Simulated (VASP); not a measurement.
PbI2:

```xyz
3
Lattice="2.2785 1.3155 6.9790 -2.2785 1.3155 6.9790 0.0000 -2.6310 6.9790" Properties=species:S:1:pos:R:3 pbc="T T T"
Pb    0.0000    0.0000    0.0000
I     0.0000    0.0000   15.8074
I     0.0000    0.0000    5.1296
```

* Program: VASP 6.6.1
* Task: single point
* Functional: PBE
* Potentials or basis: VASP PAW PBE potentials, release 64 (Pb_d, I)
* Cutoff: 520 eV
* k mesh: 7 × 7 × 7
* Occupations: fermi-dirac, width 0.05 eV
* Spin: no spin polarisation

On this cell: pressure 1.8 GPa; largest force 0.149 eV/Å; band gap on the k mesh 2.25 eV, direct.

The same run follows on a disturbed copy (atoms moved at random, drawn with an rms of 0.05 Å):

```
Pb I
1.0
     2.27850    1.31549    6.97900
    -2.27850    1.31549    6.97900
     0.00000   -2.63099    6.97900
Pb I
1 2
Direct
  0.99224 0.00358 0.99987
  0.74863 0.76516 0.75062
  0.23960 0.25046 0.23970
```

Q: What does the disturbed cell give?

A: The energy moves by -1.0 meV/atom; pressure 1.6 GPa; largest force 0.108 eV/Å; band gap on the k mesh 2.23 eV, direct.

Forces on the atoms (eV/Å):
```
Pb  -0.008  0.036  0.052
I    0.022 -0.021  0.054
I   -0.013 -0.015 -0.106
```

Stress tensor (GPa, compression positive):
```
 1.56  0.05  0.07
 0.05  1.57 -0.01
 0.07 -0.01  1.70
```

Caveats: spin-orbit coupling is left out, which as a rule narrows the gap of such compounds by several tenths of an eV; an odd mesh through Γ misses points on the zone boundary, where band edges often lie.

Time and hardware: of two timed runs behind this (PBE single point; inputs of 3 atoms), the shorter took 3.4 min of wall time and the longer 11 min, on one MPI rank of Intel Xeon Platinum 8488C (Sapphire Rapids). Launch command: `mpirun -np 1 vasp_std > vasp.out`. The hosts were shared with other jobs, which can slow a run.
